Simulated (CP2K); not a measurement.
# SnP in CP2K: convergence with k mesh

Input of the first run (k mesh 3 × 3 × 3); the others differ in this setting and in those tied to it:

The input snp_converge.inp:

```
&GLOBAL
  PROJECT snp_converge
  RUN_TYPE ENERGY_FORCE
  PRINT_LEVEL LOW
&END GLOBAL
&FORCE_EVAL
  METHOD QS
  STRESS_TENSOR ANALYTICAL
  &DFT
    BASIS_SET_FILE_NAME BASIS_MOLOPT_UZH
    POTENTIAL_FILE_NAME POTENTIAL_UZH
    &MGRID
      CUTOFF 450
      REL_CUTOFF 60
      NGRIDS 5
    &END MGRID
    &QS
      METHOD GPW
      EPS_DEFAULT 1.0E-10
    &END QS
    &KPOINTS
      SCHEME MONKHORST-PACK 3 3 3
      GAMMA_CENTERED T
      SYMMETRY T
      SYMMETRY_BACKEND SPGLIB
    &END KPOINTS
    &SCF
      SCF_GUESS ATOMIC
      EPS_SCF 1.0E-6
      MAX_SCF 100
      ADDED_MOS 10
      CHOLESKY OFF
      EPS_EIGVAL 1.0E-7
      &DIAGONALIZATION ON
        ALGORITHM STANDARD
      &END DIAGONALIZATION
      &MIXING ON
        METHOD BROYDEN_MIXING
        ALPHA 0.4
        BETA 1.5
        NBUFFER 8
      &END MIXING
      &SMEAR ON
        METHOD FERMI_DIRAC
        ELECTRONIC_TEMPERATURE 1160.45
      &END SMEAR
    &END SCF
    &XC
      &XC_FUNCTIONAL PBE
      &END XC_FUNCTIONAL
    &END XC
    &PRINT
      &KPOINTS ON
      &END KPOINTS
      &MULLIKEN ON
      &END MULLIKEN
      &MO ON
        ENERGIES T
        OCCUPATION_NUMBERS T
        &EACH
          QS_SCF 0
        &END EACH
        ADD_LAST NUMERIC
      &END MO
    &END PRINT
  &END DFT
  &SUBSYS
    &CELL
      A 4.0727022331 0.0000000000 0.0000000000
      B 0.4508175325 4.0476742744 0.0000000000
      C -2.2617598828 -2.0238371372 2.7157740985
      PERIODIC XYZ
    &END CELL
    &COORD
      SCALED
      Sn  0.0006089000 0.0006089000 0.0000000000
      P   0.5713921000 0.5713921000 0.0000000000
    &END COORD
    &KIND Sn
      BASIS_SET TZVP-MOLOPT-PBE-GTH-q4
      POTENTIAL GTH-PBE-q4
    &END KIND
    &KIND P
      BASIS_SET TZVP-MOLOPT-PBE-GTH-q5
      POTENTIAL GTH-PBE-q5
    &END KIND
    &PRINT
      &ATOMIC_COORDINATES ON
      &END ATOMIC_COORDINATES
      &CELL ON
      &END CELL
    &END PRINT
  &END SUBSYS
  &PRINT
    &FORCES ON
    &END FORCES
    &STRESS_TENSOR ON
    &END STRESS_TENSOR
  &END PRINT
&END FORCE_EVAL
```

Potentials or basis: POTENTIAL_UZH Sn GTH-PBE-q4, P GTH-PBE-q5; TZVP-MOLOPT-PBE-GTH basis.

Launch:

```console
$ OMP_NUM_THREADS=1 cp2k.psmp -i snp_converge.inp -o snp_converge.out
```

The cell comes from a database or a generator and needn't be the stable form of this composition.

Hardware: 1 thread of Arm Neoverse V1, on a shared host.

```tsv
k mesh	energy less the tightest run, at zero smearing (meV/atom)	pressure (GPa)	largest force (eV/Å)	SCF cycles	CPU time (s)	peak memory (GiB)
3 × 3 × 3	51.31	3.30	0.082	14	18	0.27
4 × 4 × 4	13.49	2.82	0.209	12	17	0.27
5 × 5 × 5	16.66	2.58	0.113	11	16	0.27
6 × 6 × 6	18.21	2.91	0.151	11	18	0.27
7 × 7 × 7	16.94	2.96	0.119	11	19	0.27
8 × 8 × 8	8.14	3.16	0.106	11	22	0.27
10 × 10 × 10	-1.07	2.94	0.136	11	28	0.27
12 × 12 × 12	0.00	2.90	0.138	11	38	0.27
```

Against the tightest run, the pressure stays within 0.1 GPa from 10 × 10 × 10 on; the largest force stays within 0.005 eV/Å from 10 × 10 × 10 on. Not settled before the last step: the energy (to 1 meV/atom). Meshes of other sizes hit other points, so gaps and Fermi surfaces needn't settle smoothly. The tightest run that finished is the yardstick and may itself not be fully converged.

Caveat, for the tightest run too: the basis of atomic orbitals isn't converged, which shifts pressures, moduli and gaps.
